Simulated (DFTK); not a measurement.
# Cu2O (Cuprite) (Pn-3m) in DFTK: settings compared

The runs below take Cu2O (Cuprite) through band structure, with PBEsol, PBE.

All numbers are computed with DFTK 0.8.2; they aren't measurements. Logs are shortened: lines on timing, memory, paths and dates and some standing lists are left out, and cuts for length are marked.

**Experimental background.**

From “Importance of surface oxygen vacancies for ultrafast hot carrier relaxation and transport in Cu2O”, 2021, arxiv:2103.03167, for a bulk crystal of Cu2O: band gap 2.17 eV (direct).

The runs below are set against these values where they give the same quantity.

## 1. Starting point

The structure is cubic, space group Pn-3m (No. 224). Conventional cell: a = 4.260 Å, b = 4.260 Å, c = 4.260 Å, α = 90.00°, β = 90.00°, γ = 90.00°. Cu (site symmetry -3m) is surrounded by 2 O at 1.84 Å. O (site symmetry -43m) has 4 Cu at 1.84 Å as nearest neighbours.

## 2. Band structure, PBEsol

run.jl

```julia
using DFTK
using PseudoPotentialData
using Unitful, UnitfulAtomic
using LinearAlgebra, Printf
include("save.jl")
disable_threading()

lines     = readlines("Cu2O.xyz")
cell_ang  = reshape(parse.(Float64, split(match(r"Lattice=\"([^\"]+)\"", lines[2])[1])), 3, 3)
lattice   = austrip(1u"Å") * cell_ang
symbols   = [Symbol(split(l)[1]) for l in lines[3:end]]
positions = [round.(cell_ang \ parse.(Float64, split(l)[2:4]); digits=9) for l in lines[3:end]]
pseudopotentials = Dict(:Cu => "Cu.upf", :O => "O.upf")
elements = Dict(s => ElementPsp(s, pseudopotentials; rcut=10.0) for s in unique(symbols))
atoms    = [elements[s] for s in symbols]

build_model(lattice, positions; symmetries=true) =
    model_DFT(lattice, atoms, positions;
              functionals=PBEsol(),
              temperature=austrip(0.05u"eV"),
              smearing=Smearing.FermiDirac(),
              symmetries)
Ecut  = 35.0  # hartree
kgrid = [4, 4, 4]
tol   = 1e-6
to_GPa = ustrip(uconvert(u"GPa", 1u"hartree/bohr^3"))

model = build_model(lattice, positions)
basis = PlaneWaveBasis(model; Ecut, kgrid)
display(basis)
scfres = self_consistent_field(basis;
                               tol,
                               nbandsalg=AdaptiveBands(model; n_bands_converge=55))
display(scfres.energies)
@printf "Fermi level: %.6f eV\n" ustrip(auconvert(u"eV", something(scfres.εF, NaN)))
forces = compute_forces_cart(scfres)
println("Forces (eV/Å)")
for (s, f) in zip(symbols, forces)
    @printf "%-3s %12.6f %12.6f %12.6f\n" s ustrip.(auconvert.(u"eV/Å", f))...
end
stress = compute_stresses_cart(scfres)
println("Stress (GPa)")
display(round.(stress * to_GPa; digits=4))
println("Levels at the first k-point (eV): ", round.(ustrip.(auconvert.(u"eV", scfres.eigenvalues[1][1:scfres.n_bands_converge])); digits=4))
save_scf!(scfres; forces, stress)

points = Dict("G" => [0.0, 0.0, 0.0], "M" => [0.5, 0.5, 0.0], "R" => [0.5, 0.5, 0.5], "X" => [0.0, 0.5, 0.0])
segments = [("G", "X", 6), ("X", "M", 6), ("M", "G", 8), ("G", "R", 10), ("R", "X", 8), ("M", "R", 6)]
kcoords = vcat([[points[a] + t * (points[b] - points[a]) for t in range(0, 1, n)] for (a, b, n) in segments]...)
bands = compute_bands(scfres, ExplicitKpoints(kcoords); n_bands=57, tol=1e-5)
for (k, ε) in zip(bands.basis.kpoints, bands.eigenvalues)
    @printf "%d %8.4f %8.4f %8.4f " k.spin k.coordinate...
    println(join([@sprintf("%9.4f", e) for e in ustrip.(auconvert.(u"eV", ε .- scfres.εF))]))
end
results["band_energies"] = rows(bands.eigenvalues); results["band_kpoints"] = rows(kcoords)
```

Cu2O.xyz

```xyz
6
Lattice="4.2600000000 0.0000000000 0.0000000000 0.0000000000 4.2600000000 0.0000000000 0.0000000000 0.0000000000 4.2600000000" Properties=species:S:1:pos:R:3 pbc="T T T"
Cu     3.1950000000      1.0650000000      3.1950000000
Cu     3.1950000000      3.1950000000      1.0650000000
Cu     1.0650000000      3.1950000000      3.1950000000
Cu     1.0650000000      1.0650000000      1.0650000000
O      2.1300000000      2.1300000000      2.1300000000
O      0.0000000000      0.0000000000      0.0000000000
```

Potentials or basis: SG15 1.2 (PBE).

Command:

```
julia --threads=1 run.jl  # save.jl only writes the numbers to a file and isn't shown; printed stress counts tension as positive; times include loading and compiling
```

The log of the run:

```text
PlaneWaveBasis discretization:

    Ecut                 : 35.0 Ha
    fft_size             : (48, 48, 48), 110592 total points
    kgrid                : MonkhorstPack([4, 4, 4])
    num.   red. kpoints  : 64
    num. irred. kpoints  : 10

    Discretized Model(gga_x_pbe_sol+gga_c_pbe_sol, 3D):
        lattice (in Bohr)    : [8.05023   , 0         , 0         ]
                               [0         , 8.05023   , 0         ]
                               [0         , 0         , 8.05023   ]
        unit cell volume     : 521.71 Bohr³

        atoms                : Cu₄O₂
        atom potentials      : ElementPsp(:Cu, "Cu.upf")
                               ElementPsp(:Cu, "Cu.upf")
                               ElementPsp(:Cu, "Cu.upf")
                               ElementPsp(:Cu, "Cu.upf")
                               ElementPsp(:O, "O.upf")
                               ElementPsp(:O, "O.upf")

        num. electrons       : 88
        spin polarization    : none
        temperature          : 0.0018375 Ha
        smearing             : DFTK.Smearing.FermiDirac()

        terms                : Kinetic()
                               AtomicLocal()
                               AtomicNonlocal()
                               Ewald(nothing)
                               PspCorrection()
                               Hartree()
                               Xc(gga_x_pbe_sol, gga_c_pbe_sol)
                               Entropy()
n     Energy            log10(ΔE)   log10(Δρ)   Diag   Δtime
---   ---------------   ---------   ---------   ----   ------
  1   -761.2712889435                   -0.43    9.7    13.6s
  2   -761.3795710985       -0.97       -0.78    2.0    5.96s
  3   -761.3849438568       -2.27       -1.05    3.5    6.24s
  4   -761.3854905703       -3.26       -1.59    1.0    4.96s
  5   -761.3855278462       -4.43       -1.93    1.0    4.62s
  6   -761.3855390542       -4.95       -2.28    1.3    4.35s
  7   -761.3855429040       -5.41       -2.70    1.9    5.03s
[... 11 lines left out ...]
 19   -761.3855449351      -11.08       -5.98    1.8    4.53s
 20   -761.3855449351      -11.25       -6.08    2.0    4.83s
Energy breakdown (in Ha):
    Kinetic             355.8225913
    AtomicLocal         -634.3602413
    AtomicNonlocal      -248.8443168
    Ewald               -450.1887202
    PspCorrection       23.3587568
    Hartree             268.5046710
    Xc                  -75.6782693
    Entropy             -0.0000164

    total               -761.385544935137
Fermi level: 4.359145 eV
Forces (eV/Å)
Cu     -0.000000    -0.000000    -0.000000
Cu     -0.000000    -0.000000    -0.000000
Cu     -0.000000    -0.000000    -0.000000
Cu     -0.000000    -0.000000    -0.000000
O      -0.000000     0.000000    -0.000000
O       0.000000    -0.000000     0.000000
Stress (GPa)
3×3 StaticArraysCore.SMatrix{3, 3, Float64, 9} with indices SOneTo(3)×SOneTo(3):
 14.0325  -0.0      0.0
 -0.0     14.0325   0.0
  0.0      0.0     14.0325
Levels at the first k-point (eV): [-108.133, -108.1315, -108.1315, -108.1315, -65.5745, -65.5605, -65.5605, -65.5605, -65.237, -65.237, -65.2294, -65.2294, -65.2294, -65.2261, -65.2261, -65.226, -16.092, -15.3222, -3.239, -3.239, -3.239, -0.8143, -0.7505, -0.7505, -0.7505, 1.1299, 1.1299, 1.2183, 1.2183, 1.2183, 2.1598, 2.1598, 2.2617, 2.2617, 2.2617, 2.3818, 2.3818, 2.3818, 2.6524, 2.6524, 2.6524, 4.1134, 4.1134, 4.1134, 4.5408, 5.2985, 5.2985, 12.0053, 12.0054, 12.0054, 13.3942, 13.3942, 13.3942, 14.5745, 16.684]
1   0.0000   0.0000   0.0000 -112.4921-112.4906-112.4906-112.4906 -69.9336 -69.9196 -69.9196 -69.9196 -69.5962 -69.5962 -69.5885 -69.5885 -69.5885 -69.5852 -69.5852 -69.5852 -20.4512 -19.6814  -7.5982  -7.5982  -7.5982  -5.1734  -5.1097  -5.1097  -5.1097  -3.2292  -3.2292  -3.1409  -3.1409  -3.1409  -2.1993  -2.1993  -2.0974  -2.0974  -2.0974  -1.9774  -1.9774  -1.9774  -1.7067  -1.7067  -1.7067  -0.2457  -0.2457  -0.2457   0.1817   0.9393   0.9393   7.6462   7.6462   7.6462   9.0350   9.0350   9.0350  10.2154  12.3249  12.3249  12.3249
1   0.0000   0.1000   0.0000 -112.4921-112.4907-112.4906-112.4906 -69.9333 -69.9200 -69.9196 -69.9196 -69.5960 -69.5959 -69.5887 -69.5885 -69.5885 -69.5855 -69.5853 -69.5853 -20.4320 -19.7000  -7.5722  -7.5608  -7.5608  -5.4686  -5.2137  -5.2137  -4.8734  -3.2106  -3.1632  -3.1398  -3.0569  -3.0569  -2.2090  -2.1946  -2.1191  -2.0814  -2.0814  -2.0042  -1.9590  -1.9590  -1.7694  -1.7166  -1.7166  -0.6756  -0.2736  -0.2736   0.2738   1.1080   1.3993   7.4038   7.5920   7.5920   8.4462   8.7756   8.7756  10.6473  12.3820  12.3833  12.6633
1   0.0000   0.2000   0.0000 -112.4920-112.4908-112.4906-112.4906 -69.9323 -69.9210 -69.9196 -69.9196 -69.5954 -69.5951 -69.5893 -69.5883 -69.5883 -69.5863 -69.5855 -69.5855 -20.3771 -19.7541  -7.4944  -7.4517  -7.4517  -5.8446  -5.4721  -5.4721  -4.6297  -3.1582  -3.1497  -3.0095  -2.8629  -2.8629  -2.2275  -2.1863  -2.1751  -2.1256  -2.0700  -2.0700  -1.8803  -1.8777  -1.8777  -1.7465  -1.7465  -1.3243  -0.3509  -0.3509   0.5372   1.5623   2.0691   7.0844   7.3162   7.4579   7.4579   8.2591   8.2591  11.5567  12.1123  12.5905  13.3474
1   0.0000   0.3000   0.0000 -112.4918-112.4909-112.4906-112.4906 -69.9307 -69.9225 -69.9196 -69.9196 -69.5946 -69.5939 -69.5901 -69.5881 -69.5881 -69.5875 -69.5857 -69.5857 -20.2913 -19.8383  -7.3597  -7.2840  -7.2840  -6.2316  -5.7893  -5.7893  -4.3621  -3.2119  -3.0678  -2.8368  -2.6485  -2.6485  -2.3389  -2.2908  -2.2561  -2.1421  -2.0994  -2.0994  -1.9488  -1.8471  -1.8053  -1.8053  -1.6921  -1.6921  -0.4681  -0.4681   0.9462   2.2198   2.4419   6.1276   7.1871   7.2941   7.2941   7.7868   7.7868  11.3856  12.3480  13.1822  13.9813
1   0.0000   0.4000   0.0000 -112.4916-112.4911-112.4906-112.4906 -69.9288 -69.9245 -69.9196 -69.9196 -69.5935 -69.5924 -69.5912 -69.5890 -69.5878 -69.5878 -69.5859 -69.5859 -20.1832 -19.9450  -7.1654  -7.0926  -7.0926  -6.5941  -6.0823  -6.0823  -4.0516  -3.4008  -2.9381  -2.6796  -2.5654  -2.4597  -2.4597  -2.4235  -2.2780  -2.1721  -2.1721  -2.1458  -2.0998  -2.0001  -1.8295  -1.8295  -1.5108  -1.5108  -0.5985  -0.5985   1.4466   2.3535   3.0277   4.9976   7.1611   7.1611   7.4794   7.4794   7.8863  10.2528  12.8207  13.8425  14.0988
1   0.0000   0.5000   0.0000 -112.4914-112.4914-112.4906-112.4906 -69.9266 -69.9266 -69.9196 -69.9196 -69.5923 -69.5923 -69.5907 -69.5907 -69.5877 -69.5877 -69.5861 -69.5861 -20.0637 -20.0637  -6.9870  -6.9870  -6.9087  -6.9087  -6.2228  -6.2228  -3.7116  -3.7116  -2.7680  -2.7680  -2.5469  -2.5469  -2.3340  -2.3340  -2.2602  -2.2602  -2.2568  -2.2568  -2.0513  -2.0513  -1.8390  -1.8390  -1.4197  -1.4197  -0.6655  -0.6655   1.9568   1.9568   3.9593   3.9593   7.1102   7.1102   7.3752   7.3752   8.9985   8.9985  13.2936  13.2936  14.6977
[... 36 lines left out ...]
1   0.5000   0.5000   0.4000 -112.4911-112.4910-112.4910-112.4910 -69.9338 -69.9199 -69.9195 -69.9195 -69.5952 -69.5952 -69.5952 -69.5859 -69.5856 -69.5856 -69.5856 -69.5854 -20.2589 -19.7762  -7.5225  -7.5225  -7.4425  -6.0263  -5.9926  -5.9926  -3.4669  -3.4666  -3.4666  -2.7417  -2.7409  -2.4537  -2.4537  -2.4411  -2.1712  -2.1712  -2.1674  -1.9735  -1.9425  -1.9425  -1.7797  -1.7726  -1.2896  -0.8764  -0.8764  -0.7931   1.9998   2.3416   2.3416   4.2566   4.6418   4.6418   7.1132   7.6367  13.4873  13.5543  13.9354  13.9354  14.5555
1   0.5000   0.5000   0.5000 -112.4911-112.4910-112.4910-112.4910 -69.9342 -69.9195 -69.9195 -69.9195 -69.5954 -69.5954 -69.5954 -69.5856 -69.5856 -69.5854 -69.5854 -69.5854 -20.2692 -19.7614  -7.5001  -7.5001  -7.5001  -6.0080  -6.0080  -6.0080  -3.4821  -3.4821  -3.4821  -2.7603  -2.7603  -2.4558  -2.4558  -2.4558  -2.1650  -2.1650  -2.1650  -1.9585  -1.9585  -1.9585  -1.7589  -1.7589  -1.3157  -0.7889  -0.7889  -0.7889   2.1626   2.1626   2.1626   4.6029   4.6029   4.6029   6.7212   7.3668  13.6036  13.6036  14.7509  14.7509  14.7509
```

It took 4 min on 1 thread of Intel Xeon 6975P-C (Granite Rapids), shared host; peak memory 2.7 GiB.

What came out:

* Free energy: -20718.3561 eV
* Band gap on the k mesh: 0.43 eV, direct
* Band gap along the path: 0.43 eV, direct

Levels at the corners of the path, in eV from the valence-band top:
| point | band 41 | band 42 | band 43 | band 44 | band 45 | band 46 | band 47 | band 48 |
| --- | --- | --- | --- | --- | --- | --- | --- | --- |
| Γ | -1.46 | 0.00 | 0.00 | 0.00 | 0.43 | 1.19 | 1.19 | 7.89 |
| X | -1.17 | -1.17 | -0.42 | -0.42 | 2.20 | 2.20 | 4.21 | 4.21 |
| M | -1.19 | -1.19 | -0.67 | -0.67 | 1.85 | 1.85 | 3.82 | 3.82 |
| Γ | -1.46 | 0.00 | 0.00 | 0.00 | 0.43 | 1.19 | 1.19 | 7.89 |
| R | -1.07 | -0.54 | -0.54 | -0.54 | 2.41 | 2.41 | 2.41 | 4.85 |
| X | -1.17 | -1.17 | -0.42 | -0.42 | 2.20 | 2.20 | 4.21 | 4.21 |
| M | -1.19 | -1.19 | -0.67 | -0.67 | 1.85 | 1.85 | 3.82 | 3.82 |
| R | -1.07 | -0.54 | -0.54 | -0.54 | 2.41 | 2.41 | 2.41 | 4.85 |

Caveat: the cutoff is short for these potentials, so energies and forces aren't converged, fitted volumes are rough and the log's stress (off by 3 to 10 GPa or more in trials) isn't used; the potentials were made for another functional, which shifts forces and pressure.

[end of part 1 of 2]
